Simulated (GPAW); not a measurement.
The system is Sc.

```
Sc
1.0
    -1.91721    1.91721    1.71760
     1.91721   -1.91721    1.71760
     1.91721    1.91721   -1.71760
Sc
1
Cartesian
  0.0000 0.0000 0.0000
```

This isn't the form of Sc at room conditions, which is hcp.

```yaml
Program: GPAW 26.7.0
Task: relaxation of cell and atoms
Functional: PBE
Dispersion: D4
Potentials_or_basis: GPAW PAW data sets (gpaw-data 1.2.1)
Cutoff: 600 eV
Basis: pw
k_mesh: 10 × 10 × 10
Occupations: fermi-dirac, width 0.05 eV
Spin: no spin polarisation
```

At the start: pressure -2.5 GPa; volume 25.25 Å³/atom.

Task: Where does the relaxation end?

Result: Over 20 steps the energy falls by 15.0 meV/atom and the volume is 24.03 Å³/atom (-4.8 %); space group I4/mmm (No. 139, to 0.05 Å).

The path:
```tsv
step	energy change (eV)	largest force (eV/Å)	pressure (GPa)	volume (Å³)
1	0.0000	0.0000	-2.47	25.25
2	-0.0043	0.0000	-1.92	24.96
3	-0.0093	0.0000	-0.90	24.45
4	-0.0110	0.0000	0.40	23.86
5	-0.0111	0.0000	0.37	23.87
6	-0.0112	0.0000	0.33	23.89
7	-0.0113	0.0000	0.26	23.92
8	-0.0115	0.0000	0.18	23.95
9	-0.0116	0.0000	0.09	23.99
10	-0.0118	0.0000	0.00	24.03
11	-0.0119	0.0000	-0.08	24.07
12	-0.0121	0.0000	-0.14	24.10
13	-0.0124	0.0000	-0.19	24.12
14	-0.0127	0.0000	-0.20	24.12
15	-0.0131	0.0000	-0.16	24.10
16	-0.0135	0.0000	-0.07	24.07
17	-0.0139	0.0000	0.05	24.02
18	-0.0144	0.0000	0.14	23.98
19	-0.0147	0.0000	0.15	23.98
20	-0.0150	0.0000	0.04	24.03
```

Final structure:
```
Sc
1.0
    -1.83301    1.83301    1.78803
     1.83301   -1.83301    1.78803
     1.83301    1.83301   -1.78803
Sc
1
Direct
  0.00000 0.00000 0.00000
```

Caveat: the real-space grid changes only in steps as the cell moves; pairwise dispersion overbinds metals, which lowers pressure and volume.

Run time: the PBE+D4 cell relaxation behind this took 6 min on one thread of Arm Neoverse V1. The host was shared with other jobs.
